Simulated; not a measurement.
# GaP under changes of volume

One of the cells (20.236 Å³/atom); the others are scaled copies at fixed shape and fractional positions:

```xyz
4
Lattice="3.8417 0.0000 0.0000 -1.9209 3.3270 0.0000 0.0000 0.0000 6.3329" Properties=species:S:1:pos:R:3 pbc="T T T"
Ga    0.0000    2.2180    0.0003
Ga    1.9209    1.1090    3.1668
P     0.0000    2.2180    2.3682
P     1.9209    1.1090    5.5346
```

Measurements of this composition are mostly on another form, of space group No. 216.

```yaml
Program: an electronic-structure code
Functional: PBE
Potentials_or_basis: built-in PAW
Cutoff: "420 eV (not typed: the program's choice for these potentials)"
k_mesh: 8 × 8 × 4
Occupations: fermi-dirac, width 0.05 eV
Spin: no spin polarisation
```

| volume (Å³/atom) | energy over the lowest point (meV/atom) | pressure (GPa) | gap on the mesh (eV) | largest force (eV/Å) |
| --- | --- | --- | --- | --- |
| 19.022 | ? | ? | ? | ? |
| 19.427 | 26.50 | 6.4 | 1.47 | 0.018 |
| 19.831 | 12.97 | 4.3 | 1.42 | 0.010 |
| 20.236 | 4.36 | 2.5 | 1.37 | 0.003 |
| 20.641 | 0.19 | 0.8 | 1.32 | 0.004 |
| 21.046 | 0.00 | -0.7 | 1.27 | 0.010 |
| 21.450 | 3.39 | -2.0 | 1.22 | 0.016 |

Question: What does the run at 19.022 Å³/atom give?

Answer: Energy over the lowest point 45.53 meV/atom; pressure 8.7 GPa; gap on the mesh 1.43 eV; largest force 0.027 eV/Å.

Worked out: A Birch-Murnaghan fit of order 3 (a polynomial in V^(-2/3)) to the other rows has its minimum at 20.86 Å³/atom with B0 = V·E''(V) = 77 GPa and B' = 4.5 at fixed shape and positions, which overstates the stiffness. It gives 45.57 meV/atom at 19.022 Å³/atom, against the run's 45.53, and -dE/dV = 8.7 GPa, against 8.7. A straight line through the other rows of the gap, of slope -2.52 eV per unit of ln V, extrapolates to 1.52 eV, against the run's 1.43.

Energies are extrapolated to zero smearing.

A mesh can miss the band edges. Spin-orbit coupling on Ga is left out.

Run times: 7 timed runs behind this (PBE single point; inputs of 4 atoms) needed 4 to 8.9 s of wall time each (median 5.9 s), on one thread of Intel Xeon at 2.3 GHz. Launch command: `dft run input.yaml --threads 1 --pin off --max-ram 3584MiB --backend cpu --events-out ev --progress --plain --runs-dir out`. The hosts were shared with other jobs. The program was a development build.
